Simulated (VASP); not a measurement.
# B5H9 (I4mm) in VASP: electric field gradients with PBE

Aim: the electric field gradients of B5H9 with PBE.

Everything below comes from runs of VASP 6.6.1. Logs are shortened: lines on timing, memory, paths and dates and some standing lists are left out, and cuts for length are marked.

### Step 1. The crystal as given

The structure is tetragonal, space group I4mm (No. 107). Conventional cell: a = 7.160 Å, b = 7.160 Å, c = 5.380 Å, α = 90.00°, β = 90.00°, γ = 90.00°. B (site symmetry 4mm) has 1 H at 1.21 Å as nearest neighbours. B (site symmetry m) is surrounded by 3 H at 1.20 to 1.35 Å. H (site symmetry m) has 1 B at 1.20 Å as nearest neighbours. Around H (site symmetry 4mm) lie 1 B at 1.21 Å. Around H (site symmetry m) lie 2 B at 1.35 Å.

### Step 2. Electric field gradients, PBE

File INCAR:

```
SYSTEM = B5H9
ALGO = Fast
EDIFF = 1E-8
ENCUT = 520
GGA = PE
ISIF = 2
ISMEAR = -1
LASPH = .True.
LCHARG = .False.
LEFG = .True.
LREAL = .False.
LWAVE = .False.
NBANDS = 25
NELM = 100
PREC = Accurate
SIGMA = 0.05
```

File KPOINTS:

```
k-points
0
Gamma
  7 7 7
  0 0 0
```

File POSCAR:

```
B5H9
1.0
   -3.5800000000      3.5800000000      2.6900000000
    3.5800000000     -3.5800000000      2.6900000000
    3.5800000000      3.5800000000     -2.6900000000
B H
5 9
Direct
    0.7980000000      0.7980000000      0.0000000000
    0.0000000000      0.1750000000      0.1750000000
    0.8250000000      0.0000000000      0.8250000000
    0.0000000000      0.8250000000      0.8250000000
    0.1750000000      0.0000000000      0.1750000000
    0.9080000000      0.2360000000      0.3280000000
    0.5800000000      0.9080000000      0.6720000000
    0.9080000000      0.5800000000      0.6720000000
    0.2360000000      0.9080000000      0.3280000000
    0.5730000000      0.5730000000      0.0000000000
    0.0290000000      0.3010000000      0.0000000000
    0.0290000000      0.0290000000      0.7280000000
    0.3010000000      0.0290000000      0.0000000000
    0.3010000000      0.3010000000      0.2720000000
```

Potentials or basis: VASP PAW PBE potentials, release 64 (B, H).

The run is started by

```
> cat potpaw_PBE.64/B/POTCAR potpaw_PBE.64/H/POTCAR > POTCAR
> mpirun -np 1 vasp_std > vasp.out
```

OUTCAR:

```text
SYSTEM = B5H9
   EDIFF = 1E-8
   ENCUT = 520
   GGA = PE
   ISIF = 2
   ISMEAR = -1
   LASPH = .True.
   LREAL = .False.
   NELM = 100
   PREC = Accurate

 ion  position               nearest neighbor table
   1  0.798  0.798  0.000-  10 1.21   3 1.66   4 1.66   5 1.66   2 1.66
   2  0.000  0.175  0.175-   6 1.20  11 1.35  14 1.35   1 1.66   5 1.77   3 1.77
   3  0.825  0.000  0.825-   7 1.20  11 1.35  12 1.35   1 1.66   4 1.77   2 1.77
   4  0.000  0.825  0.825-   8 1.20  12 1.35  13 1.35   1 1.66   5 1.77   3 1.77
   5  0.175  0.000  0.175-   9 1.20  13 1.35  14 1.35   1 1.66   4 1.77   2 1.77
   6  0.908  0.236  0.328-   2 1.20
   7  0.580  0.908  0.672-   3 1.20
   8  0.908  0.580  0.672-   4 1.20
   9  0.236  0.908  0.328-   5 1.20
  10  0.573  0.573  0.000-   1 1.21
  11  0.029  0.301  0.000-   2 1.35   3 1.35
  12  0.029  0.029  0.728-   3 1.35   4 1.35
  13  0.301  0.029  0.000-   4 1.35   5 1.35
  14  0.301  0.301  0.272-   2 1.35   5 1.35

  LATTYP: Found a body centered tetragonal cell.
 ALAT       =     7.1600000000
 C/A-ratio  =     0.7513966480

  Lattice vectors:

 A1 = (  -3.5800000000,   3.5800000000,   2.6900000000)
 A2 = (   3.5800000000,  -3.5800000000,   2.6900000000)
 A3 = (   3.5800000000,   3.5800000000,  -2.6900000000)

Analysis of symmetry for initial positions (statically):
=====================================================================
 Subroutine PRICEL returns:
 Original cell was already a primitive cell.

 Routine SETGRP: Setting up the symmetry group for a
 body centered tetragonal supercell.

 Subroutine GETGRP returns: Found  8 space group operations
 (whereof  8 operations were pure point group operations)
 out of a pool of 16 trial point group operations.

The static configuration has the point symmetry C_4v.

Analysis of symmetry for dynamics (positions and initial velocities):
=====================================================================
 Subroutine PRICEL returns:
 Original cell was already a primitive cell.

 Routine SETGRP: Setting up the symmetry group for a
 body centered tetragonal supercell.

 Subroutine GETGRP returns: Found  8 space group operations
 (whereof  8 operations were pure point group operations)
 out of a pool of 16 trial point group operations.

The dynamic configuration has the point symmetry C_4v.

 Subroutine INISYM returns: Found  8 space group operations
 (whereof  8 operations are pure point group operations),
 and found     1 'primitive' translations

----------------------------------------------------------------------------------------

                                     Primitive cell

  volume of cell :     137.9045

  direct lattice vectors                    reciprocal lattice vectors
    -3.580000000  3.580000000  2.690000000     0.000000000  0.139664804  0.185873606
     3.580000000 -3.580000000  2.690000000     0.139664804  0.000000000  0.185873606
     3.580000000  3.580000000 -2.690000000     0.139664804  0.139664804  0.000000000

  length of vectors
     5.733140501  5.733140501  5.733140501     0.232497860  0.232497860  0.197515861

  position of ions in fractional coordinates (direct lattice)
     0.798000000  0.798000000  0.000000000
     0.000000000  0.175000000  0.175000000
     0.825000000  0.000000000  0.825000000
     0.000000000  0.825000000  0.825000000
     0.175000000  0.000000000  0.175000000
     0.908000000  0.236000000  0.328000000
     0.580000000  0.908000000  0.672000000
     0.908000000  0.580000000  0.672000000
     0.236000000  0.908000000  0.328000000
     0.573000000  0.573000000  0.000000000
     0.029000000  0.301000000  0.000000000
     0.029000000  0.029000000  0.728000000
     0.301000000  0.029000000  0.000000000
     0.301000000  0.301000000  0.272000000

[... 119 lines left out ...]
 non-spin polarized calculation
 RMM-DIIS sequential band-by-band and
  energy-cutoff  :      520.00
  volume of cell :      137.90
 maximum number of plane-waves:      3743
 NGX is ok and might be reduce to    48
   NGX = 21   NGY = 21   NGZ = 21

 number of electron      23.9999999 magnetization

 Free energy of the ion-electron system (eV)
  ---------------------------------------------------
  ext. energy  EPLUGINS =         0.00000000
  ---------------------------------------------------
  free energy    TOTEN  =       -64.10529904 eV

  energy without entropy =      -64.10529904  energy(sigma->0) =      -64.10529904

 E-fermi :  -1.6566     XC(G=0):  -7.0927

 val. band max:       -2.8302516761   @ k =  -0.4286   0.4286   0.4286
 cond. band min:       1.5541573977   @ k =   0.0000   0.0000   0.0000
 fundamental gap:      4.3844090738
 Fermi energy:        -1.6565509843

 k-point     1 :       0.0000    0.0000    0.0000
  band No.  band energies     occupation
      1     -15.3574      2.00000
      2     -10.4361      2.00000
      3     -10.4361      2.00000
      4      -8.4826      2.00000
      5      -7.2142      2.00000
      6      -7.1863      2.00000
[... 637 lines left out ...]
     23       7.4419      0.00000
     24       8.2780      0.00000

 [... further k-points ...]

 [bands above 24 left out]

------------------------ aborting loop because EDIFF is reached ----------------------------------------

  FORCE on cell =-STRESS in cart. coord.  units (eV):
  Direction    XX          YY          ZZ          XY          YZ          ZX
  --------------------------------------------------------------------------------------
  -------------------------------------------------------------------------------------
  Total        2.3953546      2.3953546     -1.1158228      0.0000000      0.0000000      0.0000000
  in kB       27.8292860     27.8292860    -12.9636562      0.0000000      0.0000000      0.0000000
  external PRESSURE =      14.2316386 kB  Pullay stress =       0.0000000 kB

 VOLUME and BASIS-vectors are now :
 -----------------------------------------------------------------------------
  energy-cutoff  :      520.00
  volume of cell :      137.90
      direct lattice vectors                 reciprocal lattice vectors
    -3.580000000  3.580000000  2.690000000     0.000000000  0.139664804  0.185873606
     3.580000000 -3.580000000  2.690000000     0.139664804  0.000000000  0.185873606
     3.580000000  3.580000000 -2.690000000     0.139664804  0.139664804  0.000000000

 POSITION                                       TOTAL-FORCE (eV/Angst)
 -----------------------------------------------------------------------------------
      0.00000      0.00000      4.29324         0.000000      0.000000     -0.995015
      1.25300      0.00000      0.00000         0.427796      0.000000     -0.808385
      0.00000      5.90700      0.00000         0.000000     -0.427796     -0.808385
      5.90700      0.00000      0.00000        -0.427796      0.000000     -0.808385
      0.00000      1.25300      0.00000         0.000000      0.427796     -0.808385
     -1.23152      3.58000      2.19504         0.061019     -0.000000      0.849273
      3.58000      1.23152      2.19504         0.000000     -0.061019      0.849273
      1.23152      3.58000      2.19504        -0.061019      0.000000      0.849273
      3.58000     -1.23152      2.19504        -0.000000      0.061019      0.849273
      0.00000      0.00000      3.08274         0.000000      0.000000      0.478940
      0.97376     -0.97376      0.88770         0.169972     -0.169972      0.088130
      2.60624      2.60624     -1.80230        -0.169972     -0.169972      0.088130
     -0.97376      0.97376      0.88770        -0.169972      0.169972      0.088130
      0.97376      0.97376      0.88770         0.169972      0.169972      0.088130
 -----------------------------------------------------------------------------------
    total drift:                               -0.000000     -0.000000     -0.000129

  FREE ENERGIE OF THE ION-ELECTRON SYSTEM (eV)
  ---------------------------------------------------
  free  energy   TOTEN  =       -64.1052990380 eV

  energy  without entropy=      -64.1052990379  energy(sigma->0) =      -64.10529904

 Electric field gradients (V/A^2)
---------------------------------------------------------------------
 ion       V_xx      V_yy      V_zz      V_xy      V_xz      V_yz
---------------------------------------------------------------------
   1       2.995     2.995    -5.991    -0.000    -0.000    -0.000
   2     -20.400    16.215     4.185     0.000    -4.606     0.000
   3      16.215   -20.400     4.185     0.000     0.000     4.606
   4     -20.400    16.215     4.185     0.000     4.606     0.000
   5      16.215   -20.400     4.185     0.000     0.000    -4.606
   6      14.404    -8.623    -5.781    -0.000   -10.386    -0.000
   7      -8.623    14.404    -5.781    -0.000    -0.000    10.386
   8      14.404    -8.623    -5.781    -0.000    10.386    -0.000
   9      -8.623    14.404    -5.781    -0.000    -0.000   -10.386
  10      -9.465    -9.465    18.930    -0.001    -0.001    -0.001
  11      -0.615    -0.615     1.229     5.047     4.623    -4.624
  12      -0.615    -0.615     1.229    -5.049    -4.624    -4.624
  13      -0.615    -0.615     1.229     5.047    -4.624     4.623
  14      -0.614    -0.614     1.229    -5.049     4.623     4.623
---------------------------------------------------------------------

 Electric field gradients after diagonalization (V/A^2)
 (convention: |V_zz| > |V_xx| > |V_yy|)
----------------------------------------------------------------------
 ion       V_xx      V_yy      V_zz     asymmetry (V_yy - V_xx)/ V_zz
----------------------------------------------------------------------
   1       2.995     2.995    -5.991       0.000
   2      16.215     5.020   -21.235       0.527
   3      16.215     5.020   -21.235       0.527
   4      16.215     5.020   -21.235       0.527
   5      16.215     5.020   -21.235       0.527
   6     -10.170    -8.623    18.793       0.082
   7     -10.170    -8.623    18.793       0.082
   8     -10.170    -8.623    18.793       0.082
   9     -10.170    -8.623    18.793       0.082
  10      -9.466    -9.464    18.930       0.000
  11       5.175     4.432    -9.607       0.077
  12       5.175     4.434    -9.609       0.077
  13       5.175     4.432    -9.607       0.077
  14       5.173     4.434    -9.608       0.077
----------------------------------------------------------------------

           NMR quadrupolar parameters

 Cq : quadrupolar parameter    Cq=e*Q*V_zz/h
 eta: asymmetry parameters     (V_yy - V_xx)/ V_zz
 Q  : nuclear electric quadrupole moment in mb (millibarn)
----------------------------------------------------------------------
 ion       Cq(MHz)       eta       Q (mb)
----------------------------------------------------------------------
   1      -0.014       0.000       1.000
   2      -0.051       0.527       1.000
   3      -0.051       0.527       1.000
   4      -0.051       0.527       1.000
   5      -0.051       0.527       1.000
   6       0.045       0.082       1.000
   7       0.045       0.082       1.000
   8       0.045       0.082       1.000
   9       0.045       0.082       1.000
  10       0.046       0.000       1.000
  11      -0.023       0.077       1.000
  12      -0.023       0.077       1.000
  13      -0.023       0.077       1.000
  14      -0.023       0.077       1.000
----------------------------------------------------------------------
```

It took 3 min on 1 thread of Intel Xeon 6975P-C (Granite Rapids), shared host; peak memory 0.36 GiB.

What came out:

```
Free energy            : -64.1053 eV
Pressure               : 1.4 GPa
Largest force          : 0.995 eV/Å
Band gap on the k mesh : 4.38 eV, indirect (least direct gap 4.52 eV)
```

Forces on the atoms (eV/Å):
```
B    0.000  0.000 -0.995
B    0.428  0.000 -0.808
B    0.000 -0.428 -0.808
B   -0.428  0.000 -0.808
B    0.000  0.428 -0.808
H    0.061  0.000  0.849
H    0.000 -0.061  0.849
H   -0.061  0.000  0.849
H    0.000  0.061  0.849
H    0.000  0.000  0.479
H    0.170 -0.170  0.088
H   -0.170 -0.170  0.088
H   -0.170  0.170  0.088
H    0.170  0.170  0.088
```

Levels at points of the mesh, in eV from the valence-band top:
```csv
k point,band 10,band 11,band 12,band 13,band 14,band 15
"(0.00, 0.00, 0.00)",-2.05,-0.13,-0.13,4.38,6.37,6.37
```

Electric field gradients, principal values (V/Å²):
| atom | Vxx | Vyy | Vzz |
| --- | --- | --- | --- |
| 1 B | 2.995 | 2.995 | -5.991 |
| 2 B | 5.020 | 16.215 | -21.235 |
| 3 B | 5.020 | 16.215 | -21.235 |
| 4 B | 5.020 | 16.215 | -21.235 |
| 5 B | 5.020 | 16.215 | -21.235 |
| 6 H | -8.623 | -10.170 | 18.793 |
| 7 H | -8.623 | -10.170 | 18.793 |
| 8 H | -8.623 | -10.170 | 18.793 |
| 9 H | -8.623 | -10.170 | 18.793 |
| 10 H | -9.464 | -9.466 | 18.930 |
| 11 H | 4.432 | 5.175 | -9.607 |
| 12 H | 4.434 | 5.175 | -9.609 |
| 13 H | 4.432 | 5.175 | -9.607 |
| 14 H | 4.434 | 5.173 | -9.608 |

Caveat: an odd mesh through Γ misses points on the zone boundary, where band edges often lie. PBE gaps usually lie below the measured ones, often by a third to a half.
